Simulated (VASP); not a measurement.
# GaN, relaxation of the cell: which settings are enough?

GaN, P1 (no. 1), 2 atoms in the cell. PBE, relaxation of the cell; PAW potentials Ga_d, N (PBE set). VASP 6.6.1.

Wanted: cell lengths a, b, c within 0.2 %; volume within 0.4 %.

Cell lengths a, b, c: deviations are given in % of the longest one.

The series start from Relaxations run in a row: 2; Cutoff ENCUT (eV): 550; Force threshold EDIFFG (eV/Å): -0.01; Relaxation method: conjugate gradient, POTIM 0.5; Precision mode: Accurate. Each series keeps the choices made before it, and each single choice may use up half of a tolerance. Times cover all steps of a run.

## Relaxations run in a row

| Relaxations run in a row | Cell lengths a, b, c, largest deviation against the largest value | Volume (Å³/atom) | Time (s) |
|---|---|---|---|
| 1 | 0 % | 9.75 | 47 |
| 2 | 0 % | 9.75 | 61 |
| 3 (reference) | 0 % | 9.75 | 59 |

Chosen: 1, the loosest value from which every tighter one stays within half of the tolerance.

## Cutoff ENCUT (eV)

| Cutoff ENCUT (eV) | Cell lengths a, b, c, largest deviation against the largest value | Volume (Å³/atom) |
|---|---|---|
| 350 | 1.1 % | 9.47 |
| 400 | 0.45 % | 9.64 |
| 450 | 0.097 % | 9.737 |
| 500 | 0.015 % | 9.758 |
| 550 | 0.03 % | 9.75 |
| 600 | 0.043 % | 9.745 |
| 700 | 0.021 % | 9.75 |
| 800 (reference) | 0 % | 9.755 |

Chosen: 450.

## Force threshold EDIFFG (eV/Å)

| Force threshold EDIFFG (eV/Å) | Cell lengths a, b, c, largest deviation against the largest value | Volume (Å³/atom) | Time (s) |
|---|---|---|---|
| -0.05 | 0.19 % | 9.755 | 32 |
| -0.02 | 0.048 % | 9.728 | 47 |
| -0.01 | 0.031 % | 9.737 | 51 |
| -0.005 | 0.031 % | 9.737 | 52 |
| -0.002 (reference) | 0 % | 9.733 | 69 |

Chosen: -0.02.

## Relaxation method

| Relaxation method | Cell lengths a, b, c, largest deviation against the largest value | Volume (Å³/atom) |
|---|---|---|
| conjugate gradient, POTIM 0.5 | 0 % | 9.728 |
| conjugate gradient, POTIM 0.2 | 0.044 % | 9.738 |
| conjugate gradient, POTIM 1.0 | 0.038 % | 9.737 |
| quasi-Newton, POTIM 0.5 | 0.045 % | 9.73 |
| quasi-Newton, POTIM 0.5, at least 5 electronic steps | 0.045 % | 9.73 |
| velocity quench, POTIM 0.1 | 0.092 % | 9.736 |

Chosen: quasi-Newton, POTIM 0.5; it ran faster than the first row here, though the host's load varied.

## Precision mode

| Precision mode | Cell lengths a, b, c, largest deviation against the largest value | Volume (Å³/atom) |
|---|---|---|
| Accurate | 0 % | 9.73 |
| Normal | 0.017 % | 9.733 |
| High | 0.00033 % | 9.73 |

Chosen: Normal; it ran faster than the first row here, though the host's load varied.

## All choices together

| Input | Cell lengths a, b, c, largest deviation against the largest value | Volume (Å³/atom) |
|---|---|---|
| the program's own cutoff and thresholds (naive) | 0.65 % | 9.592 |
| chosen settings | 0.076 % | 9.733 |
| reference settings throughout | 0 % | 9.752 |

The tolerance is met.

Values of the reference run: Cell lengths a, b, c: 3.021, 3.021, 3.021 Å.

## The input

INCAR.step1:
```
ALGO = Normal
EDIFF = 1E-7
EDIFFG = -0.02
ENCUT = 450
IBRION = 1
ISIF = 3
ISMEAR = 0
ISYM = 0
KPAR = 4
LASPH = T
LCHARG = F
LREAL = F
LWAVE = F
NELM = 100
NSW = 80
POTIM = 0.5
PREC = Normal
SIGMA = 0.05
```

INCAR.step2, as INCAR.step1 but for:
```
- EDIFFG = -0.02
- IBRION = 1
- ISIF = 3
- NSW = 80
- POTIM = 0.5
+ ISIF = 2
+ NSW = 0
```

KPOINTS:
```
k-points
0
Gamma
  8 8 8
```

POSCAR.step1:
```
GaN
1.0
   -0.0089880000      2.2141880000      2.2000590000
    2.1834440000      0.0071320000      2.1839400000
    2.1798510000      2.1944760000      0.0107240000
Ga N
1 1
Direct
   -0.0074970000      0.0065560000      0.0068180000
    0.5074970000      0.4934440000      0.4931820000
```

POSCAR.step2:
```
GaN
1.0
    0.0001761513      2.1356764639      2.1359800977
    2.1342973549      0.0003522003      2.1358541550
    2.1342688933      2.1354364009      0.0003386042
Ga N
1 1
Direct
    0.9996454683      0.0003612365      0.0003481409
    0.5003545317      0.4996387635      0.4996518591
```

Commands (each step's output is kept before the next begins):
```
cat potpaw_PBE.64/Ga_d/POTCAR potpaw_PBE.64/N/POTCAR > POTCAR
cp INCAR.step1 INCAR
cp POSCAR.step1 POSCAR
mpirun -np 4 vasp_std > vasp.out
# POSCAR: the CONTCAR of the step before
cp INCAR.step2 INCAR
cp POSCAR.step2 POSCAR
mpirun -np 4 vasp_std > vasp.out
```

Limits: this is another structure than the stable one of the compound; the start was distorted on purpose (volume up by 6 %, random strain, atoms moved at random), so the space group given is the start's and not the crystal's.

The chosen input took VASP 6.6.1 20 s on 4 cores (Intel Xeon 6975P-C (Granite Rapids)), a shared host.

## An input that fails: cell relaxed at a low cutoff (with PREC = Low)

It runs to its end, but against the unchanged starting input it is off by 1.4 % in the cell lengths a, b, c, 4 % in the volume.

Changes against the starting input:
```
(all steps)
- PREC = Accurate
- ENCUT = 550
+ PREC = Low
+ ENCUT = 350
(POSCAR.step3)
-    0.0000347466      2.1341270576      2.1370615213
-    2.1374646504     -0.0000893741      2.1372405402
-    2.1374832970      2.1342281382     -0.0001536329
+    0.0000159429      2.1085745276      2.1074985826
+    2.1081520749      0.0004808188      2.1070821595
+    2.1080298339      2.1079494508      0.0005608881
-    0.0000986857      0.0000207664      0.9999518610
-    0.4999013143      0.4999792336      0.5000481390
+    0.0001602585      0.9999469350      0.9998872971
+    0.4998397415      0.5000530650      0.5001127029
```
